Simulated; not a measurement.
## BaTiO3: Pb on a Ti site

All numbers are calculated (PBEsol, no spin polarisation, no spin-orbit coupling; PAW set soft_2, 420 eV, k-mesh 2×2×2 shifted by half a step), not measured.

The relaxed host crystal (Kohn–Sham gap 2.14 eV):

```xyz
5
Lattice="3.9499 0.0000 0.0000 0.0000 2.8285 2.8387 0.0000 -2.8285 2.8387" Properties=species:S:1:pos:R:3 pbc="T T T"
Ba    0.0000    0.0000    0.0206
Ti    1.9750    0.0000    2.9322
O     1.9750    1.3892    4.1779
O     1.9750   -1.3892    4.1779
O     0.0000    0.0000    2.7705
```

Supercell of 30 atoms, rows of the matrix [[1,-1,-1],[-1,-1,-1],[0,1,-2]] times the cell vectors; Pb on a Ti site at (0.500, 0.516, 0.516) in fractions of the cell above. Atoms are relaxed at the host's cell. The cell loses 1 of its 6 Ti, so this is a heavily doped crystal.

Distances from the Pb atom (Å), by shell of the perfect crystal:

```
shell  perfect crystal  relaxed, charge 0
  2 O             1.87               2.12
  2 O             1.98               2.09
  2 O             2.15               2.14
```

| charge | gap of the cell on the mesh (eV) | carriers |
| --- | --- | --- |
| 0 | 2.55 | none in the bands |

On this mesh the host's own supercell has a gap of 2.32 eV.

Formation energy of the neutral defect: 7.76 eV, taking atoms from and to the elements' standard states (no corrections for gases), so it belongs to those chemical potentials alone.

Caveats: semilocal functionals make gaps too small, which shifts levels too; small supercell, so energies and levels can be off by tenths of an eV; the atoms kept the symmetry of the start, so a distorted state could lie lower.

Run times: 4 of the runs behind this (inputs of 5 to 30 atoms) took 3.3 to 31 s of wall time each, on 8 threads of Arm Neoverse V2. Among them: PBEsol single point (30 atoms), 3.3 s; PBEsol cell relaxation (5 atoms), 16 s; PBEsol relaxation (30 atoms), 31 s. Launch command: `dft run input.yaml --threads 8 --pin off --max-ram 16384MiB --backend cpu --events-out ev --progress --plain --runs-dir out`. This isn't a like-for-like benchmark. The machines were shared with other jobs. The program was a development build.
